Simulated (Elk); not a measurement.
# Density of states of TbCu

```yaml
crystal:
  lattice:
    - [3.45551, 0.00000, 0.00000]
    - [0.00000, 3.45551, 0.00000]
    - [0.00000, 0.00000, 3.45551]
  atoms:
    - { symbol: Tb, position: [0.50000, 0.50000, 0.50000] }
    - { symbol: Cu, position: [0.00000, 0.00000, 0.00000] }
```

Structure from Materials Project entry mp-1837 (possibly hypothetical), not relaxed further.

Where the f shell is localised, expect the real compound to differ from this run without U.

Runs of this kind can end on a higher state of the open shell or of the magnetic order, so this needn't be the ground state of the method.

No spin–orbit coupling, which matters for the heavy atoms here.

These are results of Elk 11.2.3 with local patches, DFT, PBE, all-electron APW+lo, Dirac cores, scalar-relativistic bands, not measurements.

Settings: a Γ-centred 8×8×8 k mesh, Fermi–Dirac smearing of 0.0272 eV, R·Kmax = 8 on the mean sphere radius, lmax = 10, spin-polarised from start moments Tb1 up, ending with a cell moment of 5.87 μB; no run of a second program bears this one out, and levels, gaps and moments can depend on Elk's basis and start.

States per eV and cell, averaged over 0.4 eV, from -6.7 to 6.6 eV, with energies (bin centres) from the Fermi level; empty bins are left out. The partial columns, the largest 5 alone, are parts inside the muffin-tin spheres by angular momentum, or the part between the spheres (interstitial), summed over atoms of an element and both spins.

```json
{"E (eV)": "-6.6", "spin-up": "0.01", "spin-down": "0.00", "Tb f": "0.00", "Cu d": "0.00", "interstitial": "0.01", "Tb d": "0.00", "Cu p": "0.00"}
{"E (eV)": "-6.2", "spin-up": "0.05", "spin-down": "0.02", "Tb f": "0.00", "Cu d": "0.00", "interstitial": "0.04", "Tb d": "0.00", "Cu p": "0.00"}
{"E (eV)": "-5.8", "spin-up": "0.08", "spin-down": "0.06", "Tb f": "0.00", "Cu d": "0.00", "interstitial": "0.07", "Tb d": "0.00", "Cu p": "0.00"}
{"E (eV)": "-5.4", "spin-up": "0.12", "spin-down": "0.09", "Tb f": "0.00", "Cu d": "0.00", "interstitial": "0.11", "Tb d": "0.00", "Cu p": "0.00"}
{"E (eV)": "-5.0", "spin-up": "0.17", "spin-down": "0.13", "Tb f": "0.01", "Cu d": "0.01", "interstitial": "0.14", "Tb d": "0.00", "Cu p": "0.01"}
{"E (eV)": "-4.7", "spin-up": "0.46", "spin-down": "0.18", "Tb f": "0.20", "Cu d": "0.03", "interstitial": "0.21", "Tb d": "0.01", "Cu p": "0.01"}
{"E (eV)": "-4.3", "spin-up": "7.53", "spin-down": "0.36", "Tb f": "6.72", "Cu d": "0.31", "interstitial": "0.46", "Tb d": "0.07", "Cu p": "0.02"}
{"E (eV)": "-3.9", "spin-up": "9.12", "spin-down": "0.90", "Tb f": "7.98", "Cu d": "0.82", "interstitial": "0.66", "Tb d": "0.15", "Cu p": "0.03"}
{"E (eV)": "-3.5", "spin-up": "4.69", "spin-down": "2.65", "Tb f": "2.57", "Cu d": "3.41", "interstitial": "0.78", "Tb d": "0.22", "Cu p": "0.04"}
{"E (eV)": "-3.1", "spin-up": "5.66", "spin-down": "6.08", "Tb f": "0.34", "Cu d": "10.01", "interstitial": "0.90", "Tb d": "0.26", "Cu p": "0.05"}
{"E (eV)": "-2.7", "spin-up": "4.36", "spin-down": "3.70", "Tb f": "0.21", "Cu d": "6.97", "interstitial": "0.54", "Tb d": "0.12", "Cu p": "0.04"}
{"E (eV)": "-2.3", "spin-up": "1.11", "spin-down": "0.98", "Tb f": "0.04", "Cu d": "1.27", "interstitial": "0.35", "Tb d": "0.11", "Cu p": "0.04"}
{"E (eV)": "-2.0", "spin-up": "0.40", "spin-down": "0.45", "Tb f": "0.01", "Cu d": "0.41", "interstitial": "0.18", "Tb d": "0.08", "Cu p": "0.02"}
{"E (eV)": "-1.6", "spin-up": "0.21", "spin-down": "0.13", "Tb f": "0.01", "Cu d": "0.08", "interstitial": "0.12", "Tb d": "0.04", "Cu p": "0.03"}
{"E (eV)": "-1.2", "spin-up": "0.43", "spin-down": "0.30", "Tb f": "0.03", "Cu d": "0.11", "interstitial": "0.29", "Tb d": "0.13", "Cu p": "0.09"}
{"E (eV)": "-0.8", "spin-up": "0.75", "spin-down": "0.83", "Tb f": "0.20", "Cu d": "0.17", "interstitial": "0.59", "Tb d": "0.28", "Cu p": "0.19"}
{"E (eV)": "-0.4", "spin-up": "0.80", "spin-down": "1.86", "Tb f": "1.11", "Cu d": "0.22", "interstitial": "0.65", "Tb d": "0.33", "Cu p": "0.21"}
{"E (eV)": "0.0", "spin-up": "0.59", "spin-down": "4.89", "Tb f": "4.42", "Cu d": "0.16", "interstitial": "0.44", "Tb d": "0.25", "Cu p": "0.13"}
{"E (eV)": "0.4", "spin-up": "1.06", "spin-down": "7.60", "Tb f": "6.92", "Cu d": "0.19", "interstitial": "0.69", "Tb d": "0.59", "Cu p": "0.16"}
{"E (eV)": "0.7", "spin-up": "1.10", "spin-down": "5.23", "Tb f": "4.44", "Cu d": "0.18", "interstitial": "0.73", "Tb d": "0.69", "Cu p": "0.18"}
{"E (eV)": "1.1", "spin-up": "0.26", "spin-down": "1.66", "Tb f": "0.51", "Cu d": "0.12", "interstitial": "0.55", "Tb d": "0.54", "Cu p": "0.13"}
{"E (eV)": "1.5", "spin-up": "0.67", "spin-down": "0.77", "Tb f": "0.07", "Cu d": "0.08", "interstitial": "0.51", "Tb d": "0.59", "Cu p": "0.12"}
{"E (eV)": "1.9", "spin-up": "0.93", "spin-down": "0.20", "Tb f": "0.02", "Cu d": "0.05", "interstitial": "0.37", "Tb d": "0.55", "Cu p": "0.08"}
{"E (eV)": "2.3", "spin-up": "0.70", "spin-down": "0.73", "Tb f": "0.04", "Cu d": "0.06", "interstitial": "0.46", "Tb d": "0.71", "Cu p": "0.10"}
{"E (eV)": "2.7", "spin-up": "0.96", "spin-down": "0.86", "Tb f": "0.06", "Cu d": "0.08", "interstitial": "0.56", "Tb d": "0.88", "Cu p": "0.14"}
{"E (eV)": "3.1", "spin-up": "0.79", "spin-down": "0.80", "Tb f": "0.05", "Cu d": "0.07", "interstitial": "0.48", "Tb d": "0.74", "Cu p": "0.13"}
{"E (eV)": "3.4", "spin-up": "0.57", "spin-down": "1.03", "Tb f": "0.06", "Cu d": "0.08", "interstitial": "0.47", "Tb d": "0.74", "Cu p": "0.13"}
{"E (eV)": "3.8", "spin-up": "0.99", "spin-down": "0.66", "Tb f": "0.04", "Cu d": "0.11", "interstitial": "0.45", "Tb d": "0.85", "Cu p": "0.09"}
{"E (eV)": "4.2", "spin-up": "1.06", "spin-down": "0.48", "Tb f": "0.03", "Cu d": "0.11", "interstitial": "0.41", "Tb d": "0.83", "Cu p": "0.07"}
{"E (eV)": "4.6", "spin-up": "0.60", "spin-down": "0.96", "Tb f": "0.03", "Cu d": "0.10", "interstitial": "0.41", "Tb d": "0.88", "Cu p": "0.05"}
{"E (eV)": "5.0", "spin-up": "0.33", "spin-down": "1.04", "Tb f": "0.03", "Cu d": "0.09", "interstitial": "0.35", "Tb d": "0.77", "Cu p": "0.04"}
{"E (eV)": "5.4", "spin-up": "0.15", "spin-down": "0.55", "Tb f": "0.02", "Cu d": "0.04", "interstitial": "0.18", "Tb d": "0.39", "Cu p": "0.02"}
{"E (eV)": "5.8", "spin-up": "0.28", "spin-down": "0.36", "Tb f": "0.02", "Cu d": "0.03", "interstitial": "0.17", "Tb d": "0.31", "Cu p": "0.03"}
{"E (eV)": "6.1", "spin-up": "0.47", "spin-down": "0.24", "Tb f": "0.02", "Cu d": "0.03", "interstitial": "0.20", "Tb d": "0.30", "Cu p": "0.06"}
{"E (eV)": "6.5", "spin-up": "0.81", "spin-down": "0.33", "Tb f": "0.03", "Cu d": "0.03", "interstitial": "0.28", "Tb d": "0.56", "Cu p": "0.10"}
```

Which of the resolved shells contributes most within 0.3 eV of the Fermi level?

Tb f, with 82 % of all states there; Tb d follows with 5 %.

Where is the centre of the filled Tb f states between -15 eV and the top of the filled states?

-3.39 eV from the Fermi level.

Timing: the Elk run behind this (2 atoms in its input) needed 3.2 min (wall time) on one thread (processor not recorded).
